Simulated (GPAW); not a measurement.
# Zr (P6_3/mmc) in GPAW: a series of runs, part 2 of 2

GPAW 26.7.0. Earlier steps stand in the parts before.

### 5 Relaxation of cell and atoms, PBE+D3(BJ)

Input file run.py:

```python
from ase.calculators.mixing import SumCalculator
from ase.filters import FrechetCellFilter
from ase.io import read, write
from ase.optimize import FIRE
from dftd3.ase import DFTD3
from gpaw import GPAW, PW

atoms = read('Zr.xyz')

calc = GPAW(mode=PW(600),
            xc='PBE',
            kpts={'size': (7, 7, 4), 'gamma': True},
            occupations={'name': 'fermi-dirac', 'width': 0.05},
            nbands=24,
            convergence={'density': 1e-05, 'energy': 1e-05},
            maxiter=150,
            txt='gpaw.txt')
atoms.calc = SumCalculator([calc, DFTD3(method='pbe', damping='d3bj')])
opt = FIRE(FrechetCellFilter(atoms), trajectory='relax.traj', logfile='-')
done = opt.run(fmax=0.01, steps=40)
calc.write('gs.gpw')
write('result.traj', atoms)
print('Converged:', done)
print('Cell:', atoms.cell.cellpar().round(4))
print('Volume:', round(atoms.get_volume(), 4))
print(atoms.get_scaled_positions().round(5))
```

Input file Zr.xyz:

```xyz
2
Lattice="3.2320000000 0.0000000000 0.0000000000 -1.6160000000 2.7989941050 0.0000000000 0.0000000000 0.0000000000 5.1470000000" Properties=species:S:1:pos:R:3 pbc="T T T"
Zr     1.6160000002      0.9329980349      3.8602500000
Zr    -0.0000000002      1.8659960701      1.2867500000
```

Potentials or basis: GPAW PAW data sets (gpaw-data 1.2.1), pw.

The run is started by

```
OMP_NUM_THREADS=1 python run.py
```

It converged, with:

```
Free energy                            : -15.8981 eV
Relaxed volume                         : 22.39 Å³/atom
Relaxed cell                           : a = 3.191 Å, b = 3.191 Å, c = 5.078 Å, α = 90.00°, β = 90.00°, γ = 120.00°
Space group after relaxing (to 0.05 Å) : P6_3/mmc (No. 194)
Energy gained by relaxing              : 9.5 meV/atom
Ionic steps                            : 7
Pressure after relaxing                : 0.0 GPa
Band gap on the k mesh                 : none (metal or under the smearing width)
Dispersion energy per atom             : -0.550 eV
```

Step by step:
```csv
step,energy change (eV),largest force (eV/Å),pressure (GPa),volume (Å³)
1,0.0000,0.0000,-3.57,46.56
2,-0.0070,0.0000,-2.89,46.20
3,-0.0157,0.0000,-1.61,45.56
4,-0.0190,0.0002,0.07,44.77
5,-0.0190,0.0000,0.07,44.77
6,-0.0190,0.0000,0.06,44.77
7,-0.0190,0.0002,0.05,44.78
```

Final structure:
```yaml
crystal:
  lattice:
    - [3.19095, 0.00000, 0.00000]
    - [-1.59547, 2.76344, 0.00000]
    - [0.00000, 0.00000, 5.07805]
  atoms:
    - { symbol: Zr, position: [0.66667, 0.33333, 0.75000] }
    - { symbol: Zr, position: [0.33333, 0.66667, 0.25000] }
```

Levels at points of the mesh, in eV from the Fermi level:
```csv
k point,band 8,band 9,band 10,band 11,band 12,band 13,band 14,band 15,band 16,band 17
"(0.00, 0.00, 0.00)",-26.28,-5.78,-3.19,0.80,0.80,0.97,1.26,1.54,1.54,2.14
"(0.00, 0.00, 0.50)",-26.36,-4.02,-4.02,-0.02,-0.02,0.70,0.70,0.70,0.70,4.06
```

Caveat: the real-space grid changes only in steps as the cell moves; pairwise dispersion overbinds metals, which lowers pressure and volume.

### 6 Relaxation of cell and atoms, PBE+D3

run.py, as its differences from that of step 5:

```diff
@@ -3,3 +3,3 @@
 from ase.io import read, write
-from ase.optimize import FIRE
+from ase.optimize import BFGS
 from dftd3.ase import DFTD3
@@ -17,5 +17,5 @@
             txt='gpaw.txt')
-atoms.calc = SumCalculator([calc, DFTD3(method='pbe', damping='d3bj')])
-opt = FIRE(FrechetCellFilter(atoms), trajectory='relax.traj', logfile='-')
-done = opt.run(fmax=0.01, steps=40)
+atoms.calc = SumCalculator([calc, DFTD3(method='pbe', damping='d3zero')])
+opt = BFGS(FrechetCellFilter(atoms), trajectory='relax.traj', logfile='-')
+done = opt.run(fmax=0.02, steps=60)
 calc.write('gs.gpw')
```

Zr.xyz is that of step 5.

Potentials or basis: GPAW PAW data sets (gpaw-data 1.2.1), pw.

The run is started by

```
OMP_NUM_THREADS=1 python run.py
```

Hardware: 1 thread of Intel Xeon Platinum 8559C (Emerald Rapids), shared host.

Results (log left out):

* Free energy: -15.6844 eV
* Relaxed volume: 22.44 Å³/atom
* Relaxed cell: a = 3.194 Å, b = 3.194 Å, c = 5.080 Å, α = 90.00°, β = 90.00°, γ = 120.00°
* Space group after relaxing (to 0.05 Å): P6_3/mmc (No. 194)
* Energy gained by relaxing: 8.4 meV/atom
* Ionic steps: 3
* Pressure after relaxing: 0.1 GPa
* Band gap on the k mesh: none (metal or under the smearing width)
* Dispersion energy per atom: -0.442 eV

Stress tensor (GPa, compression positive):
```
 0.11  0.00  0.00
 0.00  0.11  0.00
 0.00  0.00 -0.04
```

The path:
```
step  energy change (eV)  largest force (eV/Å)  pressure (GPa)  volume (Å³)
   1              0.0000                0.0000           -3.36        46.56
   2             -0.0085                0.0000           -2.43        46.08
   3             -0.0168                0.0001            0.06        44.88
```

Final structure:
```
CELL_PARAMETERS angstrom
3.19395 0.00000 0.00000
-1.59697 2.76604 0.00000
0.00000 0.00000 5.07969
ATOMIC_POSITIONS crystal
Zr 0.66667 0.33333 0.75000
Zr 0.33333 0.66667 0.25000
```

Levels at points of the mesh, in eV from the Fermi level:
```csv
k point,band 10,band 11,band 12,band 13,band 14,band 15
"(0.00, 0.00, 0.00)",-3.18,0.80,0.80,0.98,1.26,1.53
"(0.00, 0.00, 0.50)",-4.02,-0.02,-0.02,0.70,0.70,0.70
```

Caveat: the real-space grid changes only in steps as the cell moves; pairwise dispersion overbinds metals, which lowers pressure and volume.

### 7 The runs side by side

```tsv
level	potentials or basis	optimizer	fmax	max steps	gap on the mesh (eV)	pressure (GPa)	relaxed volume (Å³/atom)
revPBE+D4	the program's PAW data sets (release 1.2.1) made for this functional, pw	BFGS	0.02 eV/Å	60	none	-0.1	23.28
RPBE	the program's PAW data sets (release 1.2.1) made for this functional, pw	FIRE	0.02 eV/Å	100	none	0.0	23.93
revPBE	the program's PAW data sets (release 1.2.1) made for this functional, pw	BFGS	0.01 eV/Å	60	none	0.0	23.75
PBE+D3(BJ)	GPAW PAW data sets (gpaw-data 1.2.1), pw	FIRE	0.01 eV/Å	40	none	0.0	22.39
PBE+D3	GPAW PAW data sets (gpaw-data 1.2.1), pw	BFGS	0.02 eV/Å	60	none	0.1	22.44
```

Alike in all rows: task relaxation of cell and atoms; no spin polarisation; cell relaxed; k mesh 7 × 7 × 4; cutoff (eV) 600; smearing fermi-dirac 0.05 eV.

Caveats: the real-space grid changes only in steps as the cell moves; pairwise dispersion overbinds metals, which lowers pressure and volume (some runs).

Total energies depend on the potentials used, so only differences within one code and one set of settings carry meaning.
